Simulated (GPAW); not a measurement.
# Ga2AsP (R3m) in GPAW: notebook, part 2 of 2

GPAW 26.7.0. Earlier steps stand in the parts before.

### Step 3. Band structure, LDA

run.py

```python
from ase import Atoms
from ase.dft.bandgap import bandgap
from ase.io import write
from ase.units import GPa
from gpaw import GPAW, PW

atoms = Atoms(['As', 'Ga', 'Ga', 'P'],
              cell=[[1.965109438, 1.134556463, 6.4172648725],
                    [-1.965109438, 1.134556463, 6.4172648725],
                    [0.0, -2.269112926, 6.4172648725]],
              scaled_positions=[[0.87506653, 0.87506653, 0.87506653],
                                [0.49750896, 0.49750896, 0.49750896],
                                [0.0024443, 0.0024443, 0.0024443],
                                [0.37498022, 0.37498022, 0.37498022]],
              pbc=True)

calc = GPAW(mode=PW(600),
            xc='LDA',
            kpts={'size': (5, 5, 5), 'gamma': True},
            occupations={'name': 'fermi-dirac', 'width': 0.05},
            nbands=18,
            convergence={'density': 1e-05, 'energy': 1e-05},
            maxiter=150,
            txt='gpaw.txt')
atoms.calc = calc
energy = atoms.get_potential_energy()
forces = atoms.get_forces()
stress = atoms.get_stress()
calc.write('gs.gpw')
write('result.traj', atoms)
print(f'Energy: {energy:.6f} eV')
print('Forces (eV/A):')
print(forces.round(4))
print('Stress (GPa):', (stress / GPa).round(3))
print('Fermi level:', round(calc.get_fermi_level(), 4), 'eV')
print(f'Gap: {bandgap(calc)[0]:.4f} eV, direct: {bandgap(calc, direct=True)[0]:.4f} eV')

path = atoms.cell.bandpath('GLB1,BZGX,QFP1Z,LP', npoints=60, eps=1e-4)
bs_calc = calc.fixed_density(kpts=path, symmetry='off', nbands=33,
                             convergence={'bands': 'CBM+6.0', 'eigenstates': 1e-6}, txt='bands.txt')
bs = bs_calc.band_structure()
bs.write('bs.json')
print(f'Gap on the path: {bandgap(bs_calc)[0]:.4f} eV')
```

Potentials or basis: the program's PAW data sets (release 1.2.1) made for this functional, pw.

On the command line:

```bash
OMP_NUM_THREADS=1 python run.py
```

Results (log left out):

- Free energy: -19.8850 eV
- Pressure: -1.1 GPa
- Largest force: 0.064 eV/Å
- Band gap on the k mesh: 0.86 eV, direct
- Band gap along the path: 0.86 eV, direct

Forces in eV/Å, atoms in the order of the input:
```
As   0.000  0.000  0.028
Ga   0.000  0.000  0.064
Ga   0.000  0.000 -0.052
P    0.000  0.000 -0.040
```

Stress tensor (GPa, compression positive):
```
-0.97  0.00  0.00
 0.00 -0.97  0.00
 0.00  0.00 -1.31
```

Levels at the corners of the path, in eV from the valence-band top:
```csv
point,band 5,band 6,band 7,band 8,band 9,band 10,band 11,band 12
Γ,-1.29,-0.11,0.00,0.00,0.86,1.13,3.63,3.63
L,-3.42,-3.29,-2.34,-1.90,1.92,2.38,4.63,4.70
B1,-4.01,-3.76,-2.32,-2.13,2.35,2.53,5.04,5.44
B,-4.01,-3.76,-2.32,-2.13,2.35,2.53,5.04,5.44
Z,-1.06,-1.06,-0.46,-0.46,1.36,1.82,4.29,4.29
Γ,-1.29,-0.11,0.00,0.00,0.86,1.13,3.63,3.63
X,-4.16,-3.68,-2.46,-2.09,2.10,3.49,4.20,5.35
Q,-4.16,-3.68,-2.46,-2.09,2.10,3.49,4.20,5.35
F,-2.79,-2.77,-1.21,-1.18,1.07,1.33,1.59,4.54
P1,-2.87,-2.71,-1.96,-1.32,1.40,1.77,2.02,4.37
Z,-1.06,-1.06,-0.46,-0.46,1.36,1.82,4.29,4.29
L,-3.42,-3.29,-2.34,-1.90,1.92,2.38,4.63,4.70
P,-2.87,-2.71,-1.96,-1.32,1.40,1.77,2.02,4.37
```

Caveat: the data sets keep Ga 3d, Li 1s and Be 1s frozen, and some such compounds lay over 1.5 % in volume off other programs; the program warned that so skewed a cell can give wrong results. As with any semilocal functional, this LDA gap is likely too small.

### Step 4. Equation of state, LDA

run.py

```python
from ase import Atoms
from ase.eos import EquationOfState
from ase.io import Trajectory
from ase.units import GPa
from gpaw import GPAW, PW

atoms = Atoms(['As', 'Ga', 'Ga', 'P'],
              cell=[[1.965109438, 1.134556463, 6.4172648725],
                    [-1.965109438, 1.134556463, 6.4172648725],
                    [0.0, -2.269112926, 6.4172648725]],
              scaled_positions=[[0.87506653, 0.87506653, 0.87506653],
                                [0.49750896, 0.49750896, 0.49750896],
                                [0.0024443, 0.0024443, 0.0024443],
                                [0.37498022, 0.37498022, 0.37498022]],
              pbc=True)

traj = Trajectory('eos.traj', 'w')
volumes, energies = [], []
for x in [0.94, 0.96, 0.98, 1.0, 1.02, 1.04, 1.06]:
    a = atoms.copy()
    a.set_cell(atoms.cell * x**(1 / 3), scale_atoms=True)
    calc = GPAW(mode=PW(600),
                xc='LDA',
                kpts={'size': (5, 5, 5), 'gamma': True},
                occupations={'name': 'fermi-dirac', 'width': 0.05},
                nbands=18,
                convergence={'density': 1e-05, 'energy': 1e-05},
                maxiter=150,
                txt=f'eos-{x:.2f}.txt')
    a.calc = calc
    energies.append(a.get_potential_energy(force_consistent=True))
    volumes.append(a.get_volume())
    p = -a.get_stress()[:3].mean() / GPa
    calc.write(f'eos-{x:.2f}.gpw')
    traj.write(a)
    print(f'{x:.2f} {volumes[-1]:10.4f} A^3 {energies[-1]:14.6f} eV {p:9.3f} GPa', flush=True)

v0, e0, B = EquationOfState(volumes, energies, eos='birchmurnaghan').fit()
print(f'V0 = {v0:.4f} A^3, E0 = {e0:.6f} eV, B0 = {B / GPa:.2f} GPa')
```

Potentials or basis: the program's PAW data sets (release 1.2.1) made for this functional, pw.

On the command line:

```bash
OMP_NUM_THREADS=1 python run.py
```

The program printed:

```text
__  _  _
 | _ |_)|_||  |
 |__||  | ||/\| - 26.7.0

Input parameters:
  mode=PW(ecut=600.0),
  convergence={'density': 1e-05, 'energy': 1e-05},
  kpts=MonkhorstPack(size=(5, 5, 5), gamma=True),
  maxiter=150,
  nbands=18,
  occupations=Occupations(name='fermi-dirac', width=0.05),
  xc=XC(name='LDA')

Diagonalizing LCAO Hamiltonian
Converting LCAO to pw mode

       As

       Ga

       P

       Ga

Atoms  # Å, Bohr magnetons
|   | symbol |         x |         y |         z |    initial magnetic moments |
|---|--------|-----------|-----------|-----------|-----------------------------|
| 0 |     As | -0.000000 | -0.000000 | 16.502696 | ( 0.0000,  0.0000,  0.0000) |
| 1 |     Ga | -0.000000 | -0.000000 |  9.382417 | ( 0.0000,  0.0000,  0.0000) |
| 2 |     Ga | -0.000000 | -0.000000 |  0.046097 | ( 0.0000,  0.0000,  0.0000) |
| 3 |      P | -0.000000 | -0.000000 |  7.071673 | ( 0.0000,  0.0000,  0.0000) |

Unit cell  # Å
[... 182 lines left out ...]
|iter:   9| |  -19.833774c| -7.62c| -4.13 |
|iter:  10| |  -19.833774c| -8.50c| -5.05c|

Converged in 10 steps
Energy contributions relative to reference atoms: (reference = -176308.625837)

Energy contributions:
  Kinetic:          67.649419
  Coulomb:         -59.192650
  Zero:              0.041798
  External:          0.000000
  Xc:              -28.332341
  Entropy:          -0.000001
  Spinorbit:         0.000000
  ----------------------------
  Free energy:     -19.833774
  Extrapolated:    -19.833774

dipole moment: (0.000000, -0.000000, -18.313506)  # |e|*Ang

Fermi level: 5.966
Eigenvalues  # (at kpt = [0.000, 0.000, 0.000])
| band index |      eig [eV] | occ [0-2] |
|------------|---------------|-----------|
|          0 |        -7.775 |     2.000 |
|          1 |        -5.791 |     2.000 |
|          2 |        -1.713 |     2.000 |
|          3 |         4.004 |     2.000 |
|          4 |         4.004 |     2.000 |
|          5 |         5.289 |     2.000 |
[... 8 lines left out ...]
|         14 |        10.009 |     0.000 |
|         15 |        13.209 |     0.000 |
|        ... |               |           |
|         17 |        15.281 |     0.000 |

Gap: 1.197 eV
Transition (v -> c):
  (s=0, k=0, n=7, [0.00, 0.00, 0.00]) -> (s=0, k=15, n=8, [0.40, 0.40, -0.20])
Direct/indirect transitions are different
Direct gap: 1.230 eV
Transition at: (s=0, k=0, n=7, [0.00, 0.00, 0.00])

Stress tensor  # eV/Ang^3
|         x |         y |         z |
|-----------|-----------|-----------|
| -0.029307 |  0.000000 | -0.000000 |
|  0.000000 | -0.029307 | -0.000000 |
| -0.000000 | -0.000000 | -0.027000 |

# Writing to eos-0.94.gpw (mode='')
```

eos-0.98.txt:

```text
SCF iterations
|iter     | |      energy | eigst |  dens |
|---------|-|-------------|-------|-------|
|iter:   1| |  -20.256007 | -0.41 |       |
|iter:   2| |  -20.197073 | -2.44 | -0.87 |
|iter:   3| |  -19.893234 | -2.00 | -0.90 |
|iter:   4| |  -19.888079 | -3.46 | -1.54 |
|iter:   5| |  -19.887843 | -4.34 | -2.11 |
[... 44 lines left out ...]
|        ... |               |           |
|         17 |        14.750 |     0.000 |

Gap: 1.000 eV
Transition (v -> c):
  (s=0, k=0, n=7, [0.00, 0.00, 0.00]) -> (s=0, k=0, n=8, [0.00, 0.00, 0.00])
No difference between direct/indirect transitions

Stress tensor  # eV/Ang^3
|         x |         y |         z |
|-----------|-----------|-----------|
| -0.004406 |  0.000000 |  0.000000 |
|  0.000000 | -0.004406 |  0.000000 |
|  0.000000 |  0.000000 | -0.002245 |

# Writing to eos-0.98.gpw (mode='')
```

Hardware: 1 thread of Intel Xeon Platinum 8375C at 2.90GHz (Ice Lake), shared host.

What came out:

| Property | Result |
| --- | --- |
| Equilibrium volume | 21.18 Å³/atom |
| Bulk modulus at fixed shape and positions | 84 GPa |
| Pressure derivative of the bulk modulus | 4.7 |

Energy against volume, from the lowest point:
| volume (Å³/atom) | energy (meV/atom) |
| --- | --- |
| 20.174 | 13.49 |
| 20.603 | 4.08 |
| 21.032 | 0.00 |
| 21.461 | 0.67 |
| 21.890 | 5.58 |
| 22.320 | 14.25 |
| 22.749 | 26.28 |

Caveat: the k mesh is coarse (spacing up to 0.37 Å⁻¹), so the values aren't converged; the data sets keep Ga 3d, Li 1s and Be 1s frozen, and some such compounds lay over 1.5 % in volume off other programs; the cell was scaled at fixed shape and fractional positions, which overstates the stiffness of a crystal with free parameters, most of all of layers and chains; the program warned that so skewed a cell can give wrong results.

### Step 5. For comparison

An earlier run on the cell as given: functional PBEsol; potentials or basis PAW data sets generated in the run's folder for this functional; cutoff 600 eV; basis pw; k mesh 8 × 8 × 8; occupations fermi-dirac, width 0.05 eV; no spin polarisation.

* Pressure: 1.1 GPa
* Largest force: 0.061 eV/Å
* Band gap on the k mesh: 0.98 eV, direct
